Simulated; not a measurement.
Input of a run:

File input.yaml:

```yaml
crystal:
  lattice: { a: 3.35, b: 3.35, c: 5.86, alpha: 90.0, beta: 90.0, gamma: 120.0 }
  space_group: 164
  reduce_to_primitive: true
  atoms:
    - { symbol: Ta, wyckoff: "1a", position: [0.0, 0.0, 0.0] }
    - { symbol: S, wyckoff: "2d", position: [0.6666666667, 0.3333333333, 0.75] }
hamiltonian:
  xc: b3lyp
  pseudopotentials: { kind: paw_fr }
  dispersion: d3bjatm
magnetization:
  noncollinear: true
  spin_orbit: true
kpoints:
  mp_grid: { grid: [6, 6, 3] }
scf:
  occupations: { method: gaussian, width: 0.1 }
  n_extra_bands: 7
output:
  forces: true
  stress: true
  eigenvalues: true
  dos: { projected: false, de: 0.05 }
```

Potentials or basis: built-in PAW.

Run with:

```bash
$ dft run input.yaml --threads 2 --pin off --max-ram 5120MiB --backend cpu --events-out ev --progress --plain --runs-dir out
```

Question: Predict the largest force.

Answer: 1.100 eV/Å.

Question: What does it give for the density of states at the Fermi level?

Answer: 1.08 states/eV per cell.

Question: Predict the pressure.

Answer: 5.6 GPa.

States per cell in windows of 1 eV (zero at the Fermi level; states under -8 eV left out):
| from (eV) | total |
| --- | --- |
| -8.0 | 1.79 |
| -7.0 | 2.05 |
| -6.0 | 2.91 |
| -5.0 | 2.32 |
| -4.0 | 2.02 |
| -3.0 | 0.78 |
| -2.0 | 0.17 |
| -1.0 | 1.03 |
| 0.0 | 0.85 |
| 1.0 | 1.06 |
| 2.0 | 1.80 |
| 3.0 | 1.14 |
| 4.0 | 1.80 |
| 5.0 | 0.20 |
| 6.0 | 0.00 |
| 7.0 | 0.00 |

Caveat: the k mesh is coarse (spacing up to 0.36 Å⁻¹), so the values aren't converged, least of all with exact exchange; the PAW data sets come from PBE, with cores solved anew for the run's functional, which leaves a small shift of forces and pressure; forces of over 1 eV/Å show positions far from the minimum, so gaps and moduli don't describe the material at rest; the thresholds are loose for stress.

Cost: the run behind this (3 atoms in its input) needed 2.4 min (wall time) on 2 threads of Intel Xeon Platinum 8488C (Sapphire Rapids), with a peak memory of 2.1 GiB. The host was shared, so the time is rough. The program was a development build.
